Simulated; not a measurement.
LaBi:

```
CELL_PARAMETERS angstrom
0.00000 3.28250 3.28250
3.28250 0.00000 3.28250
3.28250 3.28250 0.00000
ATOMIC_POSITIONS crystal
Bi 0.50000 0.50000 0.50000
La 0.00000 0.00000 0.00000
```

Base run:

```yaml
Program: an electronic-structure code
Functional: RPBE
Potentials_or_basis: all-electron LAPW, scalar-relativistic
Cutoff: 164 eV (chosen from the basis error)
Basis_error_allowed: 0.001 eV/atom
k_mesh: 7 × 7 × 7
Occupations: gaussian, width 0.02 eV
Spin: no spin polarisation
```

Its results: band gap on the k mesh none (metal or under the smearing width); pressure 3.7 GPa.

Q: The run is repeated on the same cell with these changes: functional from RPBE to PBE. What comes out?

A: Band gap on the k mesh none (metal or under the smearing width); pressure 2.3 GPa.

PBE binds more tightly than RPBE, so the same cell stands under less pressure.

Caveats: spin-orbit coupling is left out, which moves the levels of the heavy elements.

Wall-clock times with 2 atoms in the input: RPBE single point, 4.6 s; PBE single point, 4.9 s. They ran on 2 threads of Arm Neoverse V1. The times give a sense of scale, and aren't a controlled comparison. The hosts were shared, so the times are rough. The program was a development build.
